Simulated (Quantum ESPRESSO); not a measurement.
The system is SiC (Moissanite 3C).

```
Si C
1.0
     0.00000    2.17900    2.17900
     2.17900    0.00000    2.17900
     2.17900    2.17900    0.00000
Si C
1 1
Direct
  0.00000 0.00000 0.00000
  0.75000 0.75000 0.75000
```

```yaml
Program: Quantum ESPRESSO 7.5
Task: phonons
Functional: PBE
Potentials_or_basis: JTH 2.0 PBE
Cutoff: 490 eV
Density_cutoff: 2939 eV
k_mesh: 6 × 6 × 6, shifted
Occupations: fermi-dirac, width 0.05 eV
Spin: no spin polarisation
Mixing_beta: 0.5
Most_SCF_iterations: 120
SCF_threshold: 4e-10 Ry
```

The first run showed a gap, so the response started from a second, tighter run with fixed occupations.

**Question.** Which optical modes does the crystal have at the zone centre, and which show in infrared and Raman spectra?

**Answer.** The optical modes are T2. Infrared active: T2. Raman active: T2.

Optical modes at Γ, degenerate ones joined, polar ones without the macroscopic field:
```
cm⁻¹  components  symmetry     active in  IR intensity, summed ((D/Å)²/amu)
 771           3        T2  IR and Raman                              59.08
```

Zone-centre frequencies without and with the macroscopic field along z (cm⁻¹):
|  | optical modes in rising order |
| --- | --- |
| without | 771 771 771 |
| with the field | 771 771 938 |

Born effective charge tensors (e):
atom 1, Si
```
2.68 0.00 0.00
0.00 2.68 0.00
0.00 0.00 2.68
```
atom 2, C
```
-2.68  0.00  0.00
 0.00 -2.68  0.00
 0.00  0.00 -2.68
```

Electronic dielectric tensor:
```
7.01 0.00 0.00
0.00 7.01 0.00
0.00 0.00 7.01
```

Static dielectric tensor, electrons and zone-centre modes:
```
10.37  0.00  0.00
 0.00 10.37  0.00
 0.00  0.00 10.37
```

Run time: the PBE phonon run behind this took 42 s (wall time) on one thread of Intel Xeon 6975P-C (Granite Rapids). The host was shared with other jobs.
